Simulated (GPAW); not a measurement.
Runs of GPAW 26.7.0 on MgTe. It takes space group F-43m (No. 216, cubic). Conventional cell: a = 6.464 Å, b = 6.464 Å, c = 6.464 Å, α = 90.00°, β = 90.00°, γ = 90.00°. Te (site symmetry -43m) is surrounded by 4 Mg at 2.80 Å. Mg (site symmetry -43m) is surrounded by 4 Te at 2.80 Å. The cell comes from a database or a generator and needn't be the stable form of this composition.

| level | gap on the mesh (eV) | pressure (GPa) | relaxed volume (Å³/atom) |
| --- | --- | --- | --- |
| RPBE+D3 | 2.64 | 0.0 | 33.63 |
| RPBE+D4 | 2.73 | 0.0 | (a) |
| RPBE | (b) | 0.1 | 35.52 |
| RPBE+D3(BJ)+ATM | 2.88 | -0.1 | 29.47 |
| RPBE+D3(BJ) | 2.87 | -0.1 | 29.36 |

Alike in all rows: task relaxation of cell and atoms; potentials or basis the program's PAW data sets (release 1.2.1) made for this functional, pw; no spin polarisation; cell relaxed; k mesh 7 × 7 × 7; cutoff (eV) 800; smearing fermi-dirac 0.05 eV.

Estimate the missing entries.

(a) 32.91; (b) 2.40.

Caveats: the real-space grid changes only in steps as the cell moves; spin-orbit coupling is left out, which moves the levels of the heavy elements; an odd mesh through Γ misses points on the zone boundary, where band edges often lie (some runs).

A k mesh can miss the band edges, and the runs leave out spin-orbit coupling on Te.

Time and hardware: 5 timed runs behind this (inputs of 2 atoms) needed 53 s to 1.8 min of wall time each (median 81 s), on one thread of Arm Neoverse V1. Among them: RPBE+D3 cell relaxation, 53 s; RPBE cell relaxation, 59 s; RPBE+D3(BJ) cell relaxation, 81 s; RPBE+D4 cell relaxation, 1.8 min. Each time covers all that its run computed. The hosts were shared, so the times are rough.
